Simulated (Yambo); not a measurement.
TaS2, 3 atoms in the cell. It takes space group R3m (No. 160, trigonal). Conventional cell: a = 3.338 Å, b = 3.338 Å, c = 18.985 Å, α = 90.00°, β = 90.00°, γ = 120.00°. Ta (site symmetry 3m) has 6 S at 2.47 Å as nearest neighbours. S (site symmetry 3m) is surrounded by 3 Ta at 2.47 Å. S (site symmetry 3m) is surrounded by 3 Ta at 2.47 Å. Measurements of this composition are mostly on another form, of space group No. 194.

| Quantity | Value |
| --- | --- |
| Program | Yambo 5.3.0 |
| Task | optical spectrum |
| Functional | PBEsol |
| Potentials or basis | PseudoDojo 0.4.1 SR PBEsol standard |
| Cutoff | 789 eV |
| Density cutoff | 3157 eV |
| k mesh | 12 × 12 × 12 |
| Occupations | fermi-dirac, width 0.05 eV |
| Spin | no spin polarisation |
| k mesh of the self-consistent run | 12 × 12 × 12 |
| Direction of the field or of q to 0 | x |
| Broadening | 0.2 eV |
| Kernel | none (independent particles) |
| Top of the energy range | 30 eV |
| Energy points | 300 |
| Correction of the levels | none |
| Bands in the response | 33 |

Potentials or basis: PseudoDojo 0.4.1 SR PBEsol standard.

Launch:

```bash
$ OMP_NUM_THREADS=1 pw.x -in scf.in > scf.out
$ OMP_NUM_THREADS=1 pw.x -in nscf.in > nscf.out
$ cd tmp/pwscf.save; p2y; mv SAVE ../..; cd ../..
$ OMP_NUM_THREADS=1 yambo
$ OMP_NUM_THREADS=1 yambo -F optics3.in -J optics3 -C optics3_out
```

Hardware: 1 thread of AMD EPYC 9R45 96-Core Processor (Zen 5), with other jobs on the host.

**Question.** Estimate the wall time of this run.

**Answer.** It took 7.5 min on 1 thread of AMD EPYC 9R45 96-Core Processor (Zen 5), on a shared host.
